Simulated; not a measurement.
GdAg:

```
Gd Ag
1.0
     3.65300    0.00000    0.00000
     0.00000    3.65300    0.00000
     0.00000    0.00000    3.65300
Gd Ag
1 1
Direct
  0.50000 0.50000 0.50000
  0.00000 0.00000 0.00000
```

Base run:

* Program: an electronic-structure code
* Functional: PBEsol
* Potentials or basis: all-electron LAPW, scalar-relativistic
* Cutoff: 203 eV
* Density cutoff: 812 eV
* Basis error allowed: 0.001 eV/atom
* k mesh: 7 × 7 × 7
* Occupations: fermi-dirac, width 0.05 eV
* Spin: collinear spin, ferromagnetic start
* Starting moments: [7.0, 0.0] μB

Its results: pressure -2.1 GPa; net moment 7.29 μB per cell; site moments Gd +7.10; Ag +0.06 μB.

Task: The run is repeated on the same cell with these changes: functional from PBEsol to LDA. What comes out?

Result: Pressure -4.7 GPa; net moment 7.20 μB per cell; site moments Gd +7.04; Ag +0.05 μB.

LDA binds more tightly than PBEsol, so the same cell stands under less pressure.

Caveats: an open f shell can end in a state above the lowest.

Not every run made on this cell is shown here.

Wall-clock times with 2 atoms in the input: LDA band structure, 22 s on 2 threads of Arm Neoverse V1; PBEsol single point, 23 s on 2 threads of Intel Xeon Platinum 8259CL (Skylake/Cascade Lake). This isn't a like-for-like benchmark. The hosts were shared, so the times are rough. The program was a development build.
